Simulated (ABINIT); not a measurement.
## SiF4: single point with PBE

Crystal: SiF4.

```xyz
10
Lattice="-2.7050 2.7050 2.7050 2.7050 -2.7050 2.7050 5.4100 5.4100 0.0000" Properties=species:S:1:pos:R:3 pbc="T T T"
Si    2.7845    7.7799    2.5016
Si    2.7845    2.3699    2.5016
F     0.9106    1.0143    0.9814
F     3.6156    3.7193    3.6864
F     0.9106   -0.8467    4.5303
F     3.6156    1.8583    1.8253
F     1.7546    1.8583    3.6864
F     4.4596    4.5633    0.9814
F     1.7546   -1.6907    1.8253
F     1.7546    3.7193    1.8253
```

```json
{
  "Program": "ABINIT 10.8.3 (patched build)",
  "Task": "single point",
  "Functional": "PBE",
  "Potentials or basis": "JTH PAW PBE v2.0",
  "Cutoff": "626 eV",
  "k mesh": "6 × 6 × 4",
  "Occupations": "fermi-dirac, width 0.05 eV",
  "Spin": "no spin polarisation",
  "Fine-grid cutoff": "1224.51 eV"
}
```

```
Pressure               : 20.7 GPa
Largest force          : 48.718 eV/Å
Band gap on the k mesh : 4.57 eV
```

Forces on the atoms (eV/Å):
```
Si  -32.152  24.504  27.189
Si  -32.152  24.504  27.189
F    -0.753  -2.425  -1.930
F    -0.753  -2.425  -1.930
F    29.133 -18.727 -23.997
F    29.133 -18.727 -23.997
F     1.643  -0.204  -1.993
F     1.643  -0.204  -1.993
F     2.129  -3.149   0.732
F     2.129  -3.149   0.732
```

Stress tensor (GPa, compression positive):
```
 38.09 -29.84 -43.62
-29.84   3.20  22.59
-43.62  22.59  20.95
```

Levels at points of the mesh, in eV from the valence-band top:
| k point | band 30 | band 31 | band 32 | band 33 | band 34 | band 35 |
| --- | --- | --- | --- | --- | --- | --- |
| (0.00, 0.00, 0.00) | -0.26 | -0.21 | -0.07 | 4.57 | 6.52 | 8.43 |
| (0.50, 0.00, 0.00) | -0.27 | -0.17 | -0.17 | 5.96 | 5.96 | 9.34 |
| (0.00, 0.50, 0.00) | -0.29 | -0.14 | -0.14 | 6.32 | 6.32 | 9.01 |
| (0.50, 0.50, 0.00) | -0.29 | -0.23 | 0.00 | 6.01 | 7.22 | 8.55 |
| (0.00, 0.00, 0.50) | -0.29 | -0.14 | -0.14 | 5.40 | 5.40 | 9.42 |
| (0.50, 0.00, 0.50) | -0.26 | -0.25 | -0.09 | 5.74 | 6.40 | 8.44 |
| (0.00, 0.50, 0.50) | -0.26 | -0.23 | -0.05 | 6.20 | 6.68 | 8.40 |
| (0.50, 0.50, 0.50) | -0.31 | -0.11 | -0.11 | 6.51 | 6.51 | 9.11 |

It took 4.2 min on 4 MPI ranks on Arm Neoverse V1, with other jobs on the host, peak memory 0.92 GiB a rank.

Caveat: the atomic spheres overlap; so large a pressure means that the cell lies far from this level's equilibrium, or that cutoff or potentials fall short; forces of over 1 eV/Å show positions far from the minimum, so gaps and moduli don't describe the material at rest. A hybrid or GW would open this gap; PBE tends to underestimate it.
